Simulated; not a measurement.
## Run on MnRh (P4/mmm) — exchange couplings and spin waves by the force theorem

Theory: DFT, LDA, all-electron PAW with datasets made for the crystal, scalar-relativistic.

Command: `dft run input.yaml --threads 2 --pin off --max-ram 5120MiB --backend cpu --events-out ev --progress --plain --runs-dir out`

```yaml
crystal:
  lattice:
    - [2.7789296501, 0.0, 0.0]
    - [0.0, 2.7789296501, 0.0]
    - [0.0, 0.0, 3.56]
  atoms:
    - { symbol: Mn, position: [0.0, 0.0, 0.0], spin: 3.0 }
    - { symbol: Rh, position: [0.5, 0.5, 0.5] }
magnetization:
  spin_polarized: true
kpoints:
  mp_grid: { grid: [9, 9, 12] }
  band_path:
    path:
      - [0.0, 0.0, 0.0]
      - [0.0, 0.5, 0.0]
      - [0.5, 0.5, 0.0]
      - [0.0, 0.0, 0.0]
      - [0.0, 0.0, 0.5]
      - [0.0, 0.5, 0.5]
      - [0.5, 0.5, 0.5]
      - [0.0, 0.0, 0.5]
      - [0.0, 0.5, 0.0]
    npoints: 8
scf:
  occupations: { method: fermi_dirac, width: 0.05 }
  lower_state_search: "off"
hamiltonian:
  xc: lda
  pseudopotentials: { kind: all_electron, datasets: crystal }
output:
  eigenvalues: false
  eigenstates:
    nscf_kmesh: { grid: [9, 9, 12] }
    top_band: c22
    exchange_couplings: { magnetic: [{ species: Mn }] }
```

Log:

```
settings of this run that can trade accuracy for cost: output.eigenvalues: false. Do not mix this run's numbers with those of runs without the same settings; the input reference describes each key
hamiltonian.pseudopotentials.datasets: crystal makes datasets for this crystal and solves the spheres of its atoms anew in each pass: cutoff 310.0 eV, the density's 1240.0 eV; for an error of 0.50 meV an atom under PBE, 1.0 meV for the cell; an energy difference from a run of another recipe may be off by several times the error for the cell, under r2SCAN by more, where some 0.1 meV an atom stays a …
Engine: dft
Pseudopotentials: kind: all_electron
Pseudopotential: Mn, paw, valence charge 15, recommended cutoff 310 eV (normal), crystal/all_electron/lda/scalar/gaussian/Mn, Koelling and Harmon's equation, gaussian nucleus
Pseudopotential: Rh, paw, valence charge 17, recommended cutoff 310 eV (normal), crystal/all_electron/lda/scalar/gaussian/Rh, Koelling and Harmon's equation, gaussian nucleus
Functional definition: SPW92
  exchange = slater_x
  correlation = pw_c
Crystal: 2 atoms, lattice volume = 27.492 Å³
Basis set: ecut = 310 eV, 343 PW (Γ)
Bands: 22, of which v1, the nominal top of the filled ones, is band 16 counted from 1 (15 counted from 0)
Symmetry: 16 space group operations
Space group: P4/mmm (ITA 123), of the structure as read, at distance tolerance 3.0e-5 Å
Magnetic group: BNS 123.339 (UNI 999), of the structure as read, at distance tolerance 3.0e-5 Å
k-points: 105 of 972
Non-local potential: Mn, projectors of the file, l = 0: 2, l = 1: 2, l = 2: 2
Non-local potential: Rh, projectors of the file, l = 0: 2, l = 1: 2, l = 2: 2
PAW form: soft (Blöchl's): semilocal exchange-correlation on the pseudo side does not see the compensation charge
PAW one-centre angular grid: Mn, 590 points (default); XC on its mesh's 1919 points in the sphere
PAW one-centre angular grid: Rh, 590 points (default); XC on its mesh's 1873 points in the sphere
Initial density: superposition of atomic densities (chi_scale 0.1, normalization cell)
Starting moments: Σ|m| = 3 μB on 1 of 2 sites
Initial wavefunctions: pseudopotential atomic-orbital guess
Functional: x = slater, c = lda
iter 1 solved again at ethr=4.36e-2 eV; its pass at ethr=1.00e-1 eV (dr2=1.39e1 eV) is discarded
SCF iter   1: F=—  HF=-161536.152352 eV  |F-HF|=—  |Δ(HF+E_count)|=         —  Δρ=1.52e-1 (↑1.52e-1 ↓7.38e-2)  dr2=1.41e1  dr2_m=5.23e-1  M=2.414 μB ∫|m|=2.457 μB  β_m=0.30  ethr=4.36e-2  ⟨swp⟩=2.0  Hψ=23041  notcnv=0
[...]
SCF iter  14: F=—  HF=-161533.567234 eV  |F-HF|=—  |Δ(HF+E_count)|=   2.05e-5  Δρ=4.15e-4 (↑4.15e-4 ↓1.37e-4)  dr2=5.41e-5  dr2_m=9.90e-6  M=3.191 μB ∫|m|=3.279 μB  β_m=0.58  ethr=2.77e-8  ⟨swp⟩=3.7  Hψ=12007  notcnv=0
SCF iter  15: F=—  HF=-161533.567215 eV  |F-HF|=—  |Δ(HF+E_count)|=   1.90e-5  Δρ=3.44e-5 (↑2.26e-5 ↓3.44e-5)  dr2=5.46e-7  dr2_m=1.17e-7  M=3.192 μB ∫|m|=3.279 μB  β_m=0.71  ethr=2.77e-8  ⟨swp⟩=3.2  Hψ=11474  notcnv=0
SCF iter  16: F=-161533.567215 eV  HF=-161533.567215 eV  |F-HF|=2.76e-9  |Δ(HF+E_count)|=   1.08e-7  Δρ=8.97e-6 (↑8.97e-6 ↓8.75e-6)  dr2=3.96e-9  dr2_m=1.87e-8  M=3.192 μB ∫|m|=3.279 μB  ethr=1.71e-9  ⟨swp⟩=2.3  Hψ=8207  notcnv=0  defer=1
SCF 1 converged in 16 iterations: F = -161533.567215 eV  dr2 = 3.96e-9
  greatest PAW one-centre occupation: 1.007 electrons in one spin orbital (limit 2), on the Mn atom at site 0 (counted from 0), in its partial waves of l = 1
NSCF: frozen V_eff on 65 k-points
NSCF: frozen V_eff on 105 k-points
Exchange couplings: 0 of 2 parts done
Exchange couplings: 1 of 2 parts done
Exchange couplings: 0 of 5 parts done
Exchange couplings: 1 of 5 parts done
Exchange couplings: 2 of 5 parts done
Exchange couplings: 3 of 5 parts done
Exchange couplings: 4 of 5 parts done
SCF converged after 16 iterations
Magnetization: 3.1916 μB (17.5958 up, 14.4042 down)
Absolute magnetization: 3.2791 μB (∫|ρ↑−ρ↓|)
Spin contamination: 0.0923 ħ² per cell (⟨S²⟩ above its minimum at these occupations)
Per-site moments (μB) at R_I (Å): [(3.0110305272386495, 1.093679399515088), (0.08737332634720966, 1.093679399515088)]
Free energy (F): -161533.567215 eV
Harris-Foulkes:  -161533.567215 eV  (|F-HF|=2.76e-9)
Internal energy: -161533.545777 eV  (E = F + TS)
E sigma→0 (E₀):  -161533.556496 eV
Entropy (-TS):   -0.021439 eV (-10.719 meV/atom)
Past the cutoff: waves up to 1.5 times it would add -0.000151 eV an atom, which no energy here includes
By the cutoff:   a pressure is off by up to 0.015 GPa (6 times that energy over an atom's volume, and 0.004 GPa: a bound that held against runs at twice the plane waves)
Past the cutoffs: a stress includes 0.0054 GPa for waves and charges beyond them
In the spheres:  the bands' charges fall short by 2.5e-6 e at most (sound up to 1e-3)
Fermi energy:    19.798573 eV
--- Per-component energies (eV) ---
  E_band       = -285.152562
  E_kinetic    = 320.606868
  E_local      = -2070.997480  (includes V_loc(G=0)·N_el)
  E_nonlocal   = -181.969556
  E_hartree    = 1134.719775
  E_xc         = -110.250292
  E_vxc        = -144.017589  (∫ρ·V_xc dr)
  E_paw        = -163463.012611  (= ΣΔE_a)
  E_vpaw       = -7769.053047  (= ΣTr[D̂ρ^β])
  E_ewald      = -4453.477867
  E_smearing   = -0.021439  (= −TS)
  E_closure    = 7290.835385  (closes the sum)
  Σ components = -161533.567215   (vs F -161533.567215, Δ=0.00e0)
  The terms above E_closure are by the made datasets' own strengths, without shells solved beside the bands.
--- Band table (eV; the first three rows and the last of 210) ---
  k-point 0 ↑: bands = ["-60.1614", "-58.5495", "-29.2653", "-29.1939", "-29.1939", "-26.4826", "-26.3434", "-26.3434", "11.7919", "14.3641", "14.6830", "17.1255", "17.1255", "17.7795", "18.3577", "19.0718", "20.0675", "20.3537", "20.3537", "23.8197", "31.3262"]
  k-point 1 ↑: bands = ["-60.1612", "-58.5496", "-29.2645", "-29.1936", "-29.1936", "-26.4853", "-26.3437", "-26.3437", "11.8913", "14.4083", "14.7227", "17.1591", "17.1591", "17.7206", "18.3800", "19.0331", "20.0403", "20.2572", "20.2572", "23.3845", "31.5285"]
  k-point 2 ↑: bands = ["-60.1608", "-58.5500", "-29.2624", "-29.1927", "-29.1927", "-26.4927", "-26.3447", "-26.3447", "12.1834", "14.5306", "14.8393", "17.2604", "17.2604", "17.5520", "18.4447", "18.9210", "19.9620", "19.9914", "19.9914", "22.3441", "32.1086"]
  k-point 104 ↓: bands = ["-58.4173", "-56.9486", "-26.5304", "-26.5200", "-26.3830", "-26.1987", "-26.1792", "-26.1641", "15.3849", "16.0820", "16.1622", "18.2845", "18.7876", "18.8025", "19.1878", "20.6783", "21.4662", "22.3648", "27.6339", "27.7117", "28.9658"]
settings of this run that can trade accuracy for cost: output.eigenvalues: false. Do not mix this run's numbers with those of runs without the same settings; the input reference describes each key
```

exchange_couplings.tsv:

```
# site	partner	cell_1	cell_2	cell_3	displacement_x_ang	displacement_y_ang	displacement_z_ang	distance_ang	coupling_mev
# format = dft-exchange-couplings/3
# nscf_kmesh_grid = 9 9 12
# n_bands = 38
# mesh_fermi_ev = 19.799
# occupation_method = fermi_dirac
# smearing_width_ev = 0.05
# xc_rung = lda
# a1_ang = 2.7789 0 0
# a2_ang = 0 2.7789 0
# a3_ang = 0 0 3.56
# atom = 0 Mn magnetic 0 0 0 3.1955 4.589 0.049363 -
# atom = 1 Rh relaxed 0.5 0.5 0.5 0.034817 0.012821 0.00017054 -
# moments = constrained
# kernel_scale = 1.0096
# constrained_moments_mub = 3.0965
# turning_moments_mub = 3.2304
# field_residual = 0.020822
# moved_by_upper_bands = 0.0010886
# mean_field_moved_by_upper_bands = 0.0013785
# mean_field_temperature_k = 1821
# mean_field_q_frac = 0.44444 0.44444 0
# no_ordering_temperature = state_not_lowest
# no_stiffness = state_not_lowest
# whole_within_ang = 12.505
0	0	-1	0	0	-2.7789	0	0	2.7789	-51.215
0	0	0	-1	0	0	-2.7789	0	2.7789	-51.215
0	0	0	1	0	0	2.7789	0	2.7789	-51.215
0	0	1	0	0	2.7789	0	0	2.7789	-51.215
0	0	0	0	-1	0	0	-3.56	3.56	1.7446
0	0	0	0	1	0	0	3.56	3.56	1.7446
0	0	-1	-1	0	-2.7789	-2.7789	0	3.93	-5.5854
0	0	-1	1	0	-2.7789	2.7789	0	3.93	-5.5854
0	0	1	-1	0	2.7789	-2.7789	0	3.93	-5.5854
0	0	1	1	0	2.7789	2.7789	0	3.93	-5.5854
0	0	-1	0	-1	-2.7789	0	-3.56	4.5162	-3.389
0	0	-1	0	1	-2.7789	0	3.56	4.5162	-3.389
0	0	0	-1	-1	0	-2.7789	-3.56	4.5162	-3.389
0	0	0	-1	1	0	-2.7789	3.56	4.5162	-3.389
0	0	0	1	-1	0	2.7789	-3.56	4.5162	-3.389
0	0	0	1	1	0	2.7789	3.56	4.5162	-3.389
0	0	1	0	-1	2.7789	0	-3.56	4.5162	-3.389
0	0	1	0	1	2.7789	0	3.56	4.5162	-3.389
0	0	-1	-1	-1	-2.7789	-2.7789	-3.56	5.3027	5.706
0	0	-1	-1	1	-2.7789	-2.7789	3.56	5.3027	5.706
[...]
```

magnon_bands.tsv:

```
# distance_inv_ang	q_1	q_2	q_3	is_on_mesh	least_cost_mev	mode	energy_mev	sense
# format = dft-magnon-bands/1
# nscf_kmesh_grid = 9 9 12
# whole_turn_by_bands_mev = 24.767
# magnetic_atoms = 0
# least_rotation_mev = -471.19
# least_rotation_q_frac = 0.44444 0.44444 0
# least_rotation_pattern = 1 0
0	0	0	0	1	0	1	0	1
0.14131	0	0.0625	0	0	-14.63	1	-18.116	1
0.28263	0	0.125	0	0	-50.652	1	-62.721	1
0.42394	0	0.1875	0	0	-90.062	1	-111.52	1
0.56525	0	0.25	0	0	-119.5	1	-147.97	1
0.70657	0	0.3125	0	0	-141.88	1	-175.68	1
0.84788	0	0.375	0	0	-168.16	1	-208.22	1
0.98919	0	0.4375	0	0	-196.59	1	-243.43	1
1.1305	0	0.5	0	0	-209.7	1	-259.67	1
1.2718	0.0625	0.5	0	0	-219.98	1	-272.39	1
1.4131	0.125	0.5	0	0	-251.41	1	-311.31	1
1.5544	0.1875	0.5	0	0	-302.49	1	-374.56	1
1.6958	0.25	0.5	0	0	-364.05	1	-450.79	1
1.8371	0.3125	0.5	0	0	-420.16	1	-520.26	1
1.9784	0.375	0.5	0	0	-457.57	1	-566.58	1
2.1197	0.4375	0.5	0	0	-474.62	1	-587.69	1
2.261	0.5	0.5	0	0	-478.72	1	-592.78	1
2.4609	0.4375	0.4375	0	0	-468.7	1	-580.37	1
2.6607	0.375	0.375	0	0	-424.2	1	-525.27	1
2.8605	0.3125	0.3125	0	0	-352.33	1	-436.28	1
3.0604	0.25	0.25	0	0	-263.54	1	-326.33	1
3.2602	0.1875	0.1875	0	0	-168.35	1	-208.46	1
3.4601	0.125	0.125	0	0	-90.913	1	-112.57	1
3.6599	0.0625	0.0625	0	0	-28.164	1	-34.874	1
3.8598	0	0	0	1	0	1	0	1
3.9701	0	0	0.0625	0	-1.5182	1	-1.8799	1
4.0804	0	0	0.125	0	-7.4816	1	-9.2641	1
4.1907	0	0	0.1875	0	-16.397	1	-20.304	1
4.301	0	0	0.25	1	-18.548	1	-22.967	1
4.4113	0	0	0.3125	0	-2.5774	1	-3.1914	1
4.5216	0	0	0.375	0	24.527	1	30.371	1
4.6319	0	0	0.4375	0	40.045	1	49.585	1
4.7423	0	0	0.5	1	42.109	1	52.141	1
4.8836	0	0.0625	0.5	0	19.656	1	24.339	1
5.0249	0	0.125	0.5	0	-36.226	1	-44.857	1
5.1662	0	0.1875	0.5	0	-101.49	1	-125.67	1
5.3075	0	0.25	0.5	0	-159.55	1	-197.57	1
[...]
```

In the table E = −Σ J e_i·e_j over ordered pairs, so positive J favours parallel moments; the file's long notes are left out. The flag state_not_lowest says that some rotation lowers the energy by these couplings, so the mean-field temperature in the header isn't an ordering temperature of this state, and negative spin-wave energies mark the unstable rotations. Convergence in k wasn't tested.

Site moments (μB): Mn1 3.01, Rh2 0.09. Cell moment 3.19 μB.

The magnetic group in the log treats spin as a scalar label, without spin–orbit coupling.

The runs typed with the search for lower states off end where their start leads. The program couldn't verify every level among the many empty bands that the force theorem sums over. The magnetic state is the one that this cell and start allow. It needn't be the compound's measured order, which may need a larger cell or be absent.

It took 89 s on 2 threads of Arm Neoverse V1, on a shared host, peak memory 0.76 GiB.
